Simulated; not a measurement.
Crystal: TiZn3.

```xyz
4
Lattice="3.8808 0.0000 0.0000 0.0000 3.8808 0.0000 0.0000 0.0000 3.8808" Properties=species:S:1:pos:R:3 pbc="T T T"
Zn    1.9404    0.0000    1.9404
Zn    1.9404    1.9404    0.0000
Zn    0.0000    1.9404    1.9404
Ti    0.0000    0.0000    0.0000
```

The cell comes from a database or a generator and needn't be the stable form of this composition.

* Program: an electronic-structure code
* Task: relaxation of cell and atoms
* Functional: PBEsol
* Potentials or basis: built-in PAW
* Cutoff: 420 eV (not typed: the program's choice for these potentials)
* k mesh: 7 × 7 × 7
* Occupations: fermi-dirac, width 0.05 eV
* Spin: no spin polarisation

At the start: volume 14.61 Å³/atom.

Q: How do energy, volume and symmetry change on relaxing?

A: It ends after 3 steps and the volume is 14.32 Å³/atom (-2.0 %); space group Pm-3m (No. 221, to 0.05 Å).

Step by step:
| step | energy change (eV) | largest force (eV/Å) | volume (Å³) |
| --- | --- | --- | --- |
| 1 | 0.0000 | 0.0000 | 58.45 |
| 2 | -0.0086 | 0.0000 | 57.28 |
| 3 | -0.0080 | 0.0000 | 57.28 |

Final structure:
```
CELL_PARAMETERS angstrom
3.85481 0.00000 0.00000
0.00000 3.85481 0.00000
0.00000 0.00000 3.85481
ATOMIC_POSITIONS crystal
Zn 0.50000 0.00000 0.50000
Zn 0.50000 0.50000 0.00000
Zn 0.00000 0.50000 0.50000
Ti 0.00000 0.00000 0.00000
```

Caveat: the plane-wave basis is chosen anew once the cell has moved, so the energies of steps on either side of that aren't comparable; the PAW data sets come from PBE, with cores solved anew for the run's functional, which leaves a small shift of forces and pressure.

Run time: the PBEsol cell relaxation behind this (4 atoms in its input) needed 3.2 s on 2 threads of Arm Neoverse V2, with a peak memory of 0.36 GiB. Command: `dft run input.yaml --threads 2 --pin off --max-ram 5632MiB --backend cpu --events-out ev --progress --plain --runs-dir out`. The host was shared, so the time is rough. The program was a development build.
